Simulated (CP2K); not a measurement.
# HfS2 in CP2K: the effect of functional

The system is HfS2.

```
Hf S
1.0
     3.63966    0.00000    0.00000
    -1.81983    3.15204    0.00000
     0.00000    0.00000    6.05556
Hf S
1 2
Direct
  0.00000 0.00000 0.00000
  0.33333 0.66667 0.23605
  0.66667 0.33333 0.76395
```

The cell is a database's computed one.

Alike in all runs:

| Quantity | Value |
| --- | --- |
| Program | CP2K 2026.2 |
| Task | single point |
| Potentials or basis | POTENTIAL_UZH Hf GTH-PBE-q12, S GTH-PBE-q6; TZVP-MOLOPT-PBE-GTH basis |
| Density cutoff | 9184 eV |
| k mesh | 8 × 8 × 5 |
| Occupations | fermi-dirac, width 0.05 eV |
| Spin | no spin polarisation |

Problem. One run gave: gap on the mesh 1.11 eV; pressure -3.1 GPa. Which functional did it use?
A. PBEsol
B. PBE
C. AM05
D. LDA
E. OLYP

Solution. D.

| functional | gap on the mesh (eV) | pressure (GPa) |
| --- | --- | --- |
| PBE | 1.27 | 0.8 |
| LDA | 1.11 | -3.1 |
| PBEsol | 1.18 | -1.7 |
| AM05 | 1.19 | -1.3 |
| OLYP | 1.40 | 1.1 |
| PW91 | 1.27 | 0.7 |
| TPSS | 1.37 | 1.0 |

Caveats: spin-orbit coupling is left out, which moves the levels of the heavy elements; an odd mesh through Γ misses points on the zone boundary, where band edges often lie; the basis of atomic orbitals isn't converged, which shifts pressures, moduli and gaps; this functional lacks dispersion, which binds the layers, so the pressure and a relaxed spacing across them are unreliable (some runs); the potentials were made for another functional, which shifts forces and pressure (some runs).

Wall time of the runs with 3 atoms in the input: PW91 single point, 34 s; LDA single point, 34 s; PBEsol single point, 35 s; AM05 single point, 36 s; PBE single point, 36 s; OLYP single point, 38 s; TPSS single point, 83 s. They ran on one thread of Arm Neoverse V1. Launch command: `OMP_NUM_THREADS=1 cp2k.psmp -i hfs2_scf.inp -o hfs2_scf.out`. This isn't a like-for-like benchmark. The hosts were shared with other jobs, which can slow a run.
